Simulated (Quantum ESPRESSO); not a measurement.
**DySb under changes of volume**

One of the cells (29.119 Å³/atom); the others are scaled copies at fixed shape and fractional positions:

```
Dy Sb
1.0
     0.00000    3.07650    3.07650
     3.07650    0.00000    3.07650
     3.07650    3.07650    0.00000
Dy Sb
1 1
Direct
  0.00000 0.00000 0.00000
  0.50000 0.50000 0.50000
```

```yaml
Program: Quantum ESPRESSO 7.5
Functional: PBEsol
Potentials_or_basis: SSSP 1.3 efficiency PBE
Cutoff: 748 eV
Density_cutoff: 5987 eV
k_mesh: 8 × 8 × 8
Occupations: fermi-dirac, width 0.05 eV
Spin: collinear spin, ferromagnetic start
Starting_moments: "[5.0, 0.0] μB"
```

```tsv
volume (Å³/atom)	energy over the lowest point (meV/atom)	pressure (GPa)	moment (μB per cell)
27.372	140.00	2.7	4.90
27.954	5.40	1.9	4.90
28.536	0.55	0.7	4.89
29.119	0.00	-0.4	4.88
29.701	3.40	-1.5	4.88
30.283	10.40	-2.4	4.87
30.866	?	?	?
```

Q: What does the run at 30.866 Å³/atom give?

A: Energy over the lowest point 20.64 meV/atom; pressure -3.3 GPa; moment 4.87 μB per cell.

The energies don't lie on one smooth curve, so no fit is given. The run at 27.372 Å³/atom lies farthest off, from a change of basis, grid or state.

Energies are extrapolated to zero smearing.

Caveats: the potentials were made for another functional, which shifts forces and pressure; the magnetic or orbital state may not be the lowest; without U or exact exchange the f levels are misplaced, which can close gaps and shift moments and volumes.

Run times: 7 timed runs behind this (PBEsol single point; inputs of 2 atoms) needed 96 s to 2.7 min of wall time each (median 1.8 min), on 2 MPI ranks of Arm Neoverse V2. Launch command: `OMP_NUM_THREADS=1 mpirun -n 2 pw.x -nk 2 -in pw.in > pw.out`. The hosts were shared with other jobs, which can slow a run.
